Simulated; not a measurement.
All numbers below come from DFT PBEsol, scalar-relativistic, plane waves, PAW. Cutoff 420 eV, Γ-centred k meshes of 144 to 512 points, fixed occupations in insulators, in metals Fermi–Dirac smearing of 0.15 eV (Gaussian, 0.2 eV, where magnetic), no spin polarisation. Spin–orbit coupling is left out. Each crystal stands at its own equilibrium volume, in the symmetry named.

Question: Order these crystals by the static dielectric constant ε0 (a third of the trace), lowest first.
A. LiC (Immm, 4 atoms in the cell, 11.4 Å³/atom, C next to 1 C)
B. BiPO4 (P2_1/m, 12 atoms in the cell, 13.4 Å³/atom, P next to 4 O)
C. HfO2 (Fm-3m, 3 atoms in the cell, 10.7 Å³/atom, Hf next to 8 O)

Answer: A (6.2), B (29.0), C (36.8).

Run times: 3 timed runs behind this (PBEsol phonon) took 39 s to 23 min of wall time each, on 1 to 4 threads of various Arm Neoverse processors. The hosts were shared, so the times are rough. The program was a development build.
